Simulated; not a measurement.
Crystal: GdCu2.

```
Gd Cu
1.0
    -2.15172    3.44116    3.63666
     2.15172   -3.44116    3.63666
     2.15172    3.44116   -3.63666
Gd Cu
2 4
Direct
  0.29336 0.04336 0.25000
  0.70664 0.95664 0.75000
  0.28102 0.33501 0.94601
  0.71898 0.66499 0.05399
  0.11100 0.66499 0.44601
  0.88900 0.33501 0.55399
```

The cell is a database's computed one.

Base run:

- Program: an electronic-structure code
- Functional: PBE
- Potentials or basis: built-in PAW
- Cutoff: 420 eV (not typed: the program's choice for these potentials)
- k mesh: 7 × 7 × 7
- Occupations: fermi-dirac, width 0.05 eV
- Spin: collinear spin, ferromagnetic start
- Starting moments: [7.0, 7.0, 0.6, 0.6, 0.6, 0.6] μB

Its results: band gap on the k mesh none (metal or under the smearing width); pressure 2.3 GPa; net moment 14.34 μB per cell; site moments Gd +6.97; Cu -0.00 μB; largest force 0.022 eV/Å.

Question: The run is repeated on the same cell with these changes: spin from collinear spin, ferromagnetic start to collinear spin, ferrimagnetic start; moments at the start from [7.0, 7.0, 0.6, 0.6, 0.6, 0.6] to [7.0, -3.5, 0.6, -0.3, 0.6, -0.3]. What comes out?

Answer: Band gap on the k mesh none (metal or under the smearing width); pressure 2.3 GPa; net moment 0.00 μB per cell; site moments Gd +6.97, -6.97; Cu +0.00, -0.00 μB; largest force 0.029 eV/Å.

Caveats: spin-orbit coupling is left out, which moves the levels of the heavy elements; without U or exact exchange the f levels are misplaced, which can close gaps and shift moments and volumes.

Timing: of two timed runs behind this (PBE single point; inputs of 6 atoms), the shorter took 67 s of wall time and the longer 3.6 min, on 2 threads of Intel Xeon Platinum 8259CL (Skylake/Cascade Lake). Launch command: `dft run input.yaml --threads 2 --pin off --max-ram 5632MiB --backend cpu --events-out ev --progress --plain --runs-dir out`. The hosts were shared, so the times are rough. The program was a development build.
